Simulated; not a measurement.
**AlGaAs2: where the heat goes in a short trajectory**

All numbers below come from DFT PBE, scalar-relativistic, plane waves, PAW. The runs took a 420 eV cutoff, a shifted (0.5, 0.5, 0.5 steps) 2×2×2 mesh and Fermi–Dirac smearing (0.02 eV). The mesh is coarse. No spin polarisation.

16 atoms start on the lattice sites below (V = 364.9 Å³, 1.00 times the source cell's; static pressure 2.39 GPa, largest force component 0.07 eV/Å) with velocities drawn for 200 K; Langevin thermostat aiming at the same temperature, fixed cell, 45 steps of 1.5 fs.

```yaml
crystal:
  lattice:
    - [-4.01132, 2.31594, -6.54588]
    - [4.01132, 2.31594, -6.54588]
    - [0.00000, -4.63188, -6.54588]
  atoms:
    - { symbol: Al, position: [0.50024, 0.00024, 0.50024] }
    - { symbol: Al, position: [0.00024, 0.50024, 0.50024] }
    - { symbol: Al, position: [0.50024, 0.50024, 0.00024] }
    - { symbol: Al, position: [0.00024, 0.00024, 0.00024] }
    - { symbol: Ga, position: [0.99987, 0.49987, 0.99987] }
    - { symbol: Ga, position: [0.49987, 0.99987, 0.99987] }
    - { symbol: Ga, position: [0.99987, 0.99987, 0.49987] }
    - { symbol: Ga, position: [0.49987, 0.49987, 0.49987] }
    - { symbol: As, position: [0.37516, 0.87516, 0.37516] }
    - { symbol: As, position: [0.87516, 0.37516, 0.37516] }
    - { symbol: As, position: [0.37516, 0.37516, 0.87516] }
    - { symbol: As, position: [0.87516, 0.87516, 0.87516] }
    - { symbol: As, position: [0.87473, 0.37473, 0.87473] }
    - { symbol: As, position: [0.37473, 0.87473, 0.87473] }
    - { symbol: As, position: [0.87473, 0.87473, 0.37473] }
    - { symbol: As, position: [0.37473, 0.37473, 0.37473] }
```

```
t (fs) T (K) kinetic energy (meV/atom) potential energy over the first frame (meV/atom) P with the kinetic part (GPa)
   0.0    188                       24.2                                               0.0                           2.50
   4.5    166                       21.5                                               0.8                           2.50
   9.0    187                       24.2                                               2.6                           2.54
  13.5    131                       17.0                                               4.8                           2.52
  18.0    149                       19.2                                               7.2                           2.56
  22.5    150                       19.4                                              10.4                           2.59
  27.0    128                       16.5                                              13.3                           2.61
  31.5    118                       15.3                                              16.0                           2.63
  36.0    142                       18.4                                              17.6                           2.65
  40.5    182                       23.5                                              18.1                           2.66
  45.0    168                       21.8                                              19.1                           2.66
  49.5    184                       23.8                                              19.9                           2.68
  54.0    175                       22.6                                              20.7                           2.69
  58.5    217                       28.0                                              21.6                           2.72
  63.0    165                       21.4                                              23.5                           2.71
  67.5    213                       27.6                                              25.2                           2.75
```

T counts 3N degrees of freedom. Means over every step of the second half, not only the rows shown: T = 181 K, kinetic energy 23.5 meV/atom, potential energy 20.5 meV/atom, P = 2.69 GPa.

Q: Does the potential energy follow equipartition for harmonic vibrations?

A: In a harmonic crystal each vibration holds as much potential as kinetic energy on average; T is counted on all 3N degrees of freedom here, and the thermostat also drives the centre of mass, which has no potential energy, so the share is (N − 1)/N of the kinetic energy, 22.0 meV/atom. The run has 20.5, a ratio of 0.93. That is near one, as for a crystal vibrating about its sites. So short a run gives a rough mean.

Q: Split the rise of pressure into the kinetic part and the rest. Can a thermal Grüneisen parameter be estimated?

A: The program counts the kinetic part as N k_B T/V = 0.11 GPa. The pressure lies 0.30 GPa over the static one in all, so the forces add 0.19 GPa. For a harmonic mode with ω ∝ V^(−γ) and an amplitude that scales with the cell, the forces add (2γ − 2/3)U/V, which needs no equipartition; when U equals the kinetic energy K, this and the kinetic part 2K/(3V) sum to the Mie–Grüneisen γE_th/V. With U = N × 20.5 meV, γ = 1/3 + V ΔP_forces/(2U) = 0.98, for harmonic vibrations a mean over the modes weighted by their potential energy, for uniform scaling of the cell (in a layered or otherwise anisotropic crystal this differs from γ under hydrostatic pressure). Most solids fall between 1 and 3, and tetrahedral, framework and layered ones often lower; anharmonic motion and pressure swings in a cell of 16 atoms make this value uncertain by tenths or more.

Cost: 1 run of about 4.7 core-minutes (earlier runs that led there not counted), on Intel Xeon 6975P-C (Granite Rapids) (shared hosts).